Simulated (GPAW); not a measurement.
Crystal: HfB2.

```xyz
3
Lattice="3.1400 0.0000 0.0000 -1.5700 2.7193 0.0000 0.0000 0.0000 3.4800" Properties=species:S:1:pos:R:3 pbc="T T T"
Hf    0.0000    0.0000    0.0000
B     1.5700    0.9064    1.7400
B     0.0000    1.8129    1.7400
```

* Program: GPAW 26.7.0
* Task: relaxation of cell and atoms
* Functional: PBEsol
* Dispersion: D3
* Potentials or basis: PAW data sets generated in the run's folder for this functional
* Cutoff: 800 eV
* Basis: pw
* k mesh: 7 × 7 × 6
* Occupations: fermi-dirac, width 0.05 eV
* Spin: no spin polarisation

At the start: pressure -6.6 GPa; volume 9.90 Å³/atom.

Q: Where does the relaxation end?

A: Over 6 steps the energy falls by 5.1 meV/atom and the volume is 9.66 Å³/atom (-2.5 %); space group P6/mmm (No. 191, to 0.05 Å).

Step by step:
```csv
step,energy change (eV),largest force (eV/Å),pressure (GPa),volume (Å³)
1,0.0000,0.0000,-6.63,29.71
2,-0.0062,0.0000,-5.16,29.54
3,-0.0150,0.0000,0.15,28.95
4,-0.0150,0.0000,0.02,28.97
5,-0.0151,0.0000,-0.15,28.98
6,-0.0152,0.0000,-0.12,28.98
```

Final structure:
```xyz
3
Lattice="3.1171 0.0000 0.0000 -1.5586 2.6995 0.0000 0.0000 0.0000 3.4436" Properties=species:S:1:pos:R:3 pbc="T T T"
Hf    0.0000    0.0000    0.0000
B     1.5586    0.8998    1.7218
B     0.0000    1.7997    1.7218
```

Caveat: the real-space grid changes only in steps as the cell moves; pairwise dispersion overbinds metals, which lowers pressure and volume.

Timing: the PBEsol+D3 cell relaxation behind this (3 atoms in its input) took 91 s (wall time) on one thread of Arm Neoverse V1. The host was shared with other jobs.
